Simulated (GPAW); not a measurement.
## TaRu in GPAW: convergence with bands over the usual count

TaRu:

```xyz
2
Lattice="1.6541 -2.3416 0.0000 1.6541 2.3416 0.0000 0.0000 0.0000 4.1624" Properties=species:S:1:pos:R:3 pbc="T T T"
Ta    1.6541    0.0000    2.0812
Ru    0.0000    0.0000    0.0000
```

The cell comes from a database or a generator and needn't be the stable form of this composition.

```yaml
Program: GPAW 26.7.0
Task: convergence study
Functional: PBE
Potentials_or_basis: GPAW PAW data sets (gpaw-data 1.2.1)
Cutoff: 600 eV
Basis: pw
k_mesh: 6 × 6 × 4
Occupations: fermi-dirac, width 0.05 eV
Spin: no spin polarisation
```

These are the settings of the first run; the series varies bands over the usual count, with any setting tied to it.

Hardware: 1 thread of Intel(R) Xeon(R) 6975P-C (Granite Rapids), with other jobs on the host.

```
bands over the usual count  energy less the tightest run, at zero smearing (meV/atom)  SCF cycles  CPU time (s)  peak memory (GiB)
                      0.72                                                       0.00          11            11               0.16
                       0.8                                                       0.00          11            11               0.16
                       0.9                                                       0.00          11            13               0.17
                         1                                                       0.00          11            14               0.17
                       1.3                                                       0.00          11            18               0.17
                       1.7                                                       0.00          11            21               0.18
                       2.5                                                       0.00          11            32               0.19
```

Against the tightest run, the energy stays within 1 meV/atom from 0.72 on. The tightest run that finished is the yardstick and may itself not be fully converged.

Caveat, for the tightest run too: the k mesh is coarse (spacing up to 0.39 Å⁻¹), so the values aren't converged. Spin-orbit coupling is left out, which matters for the levels of Ta.
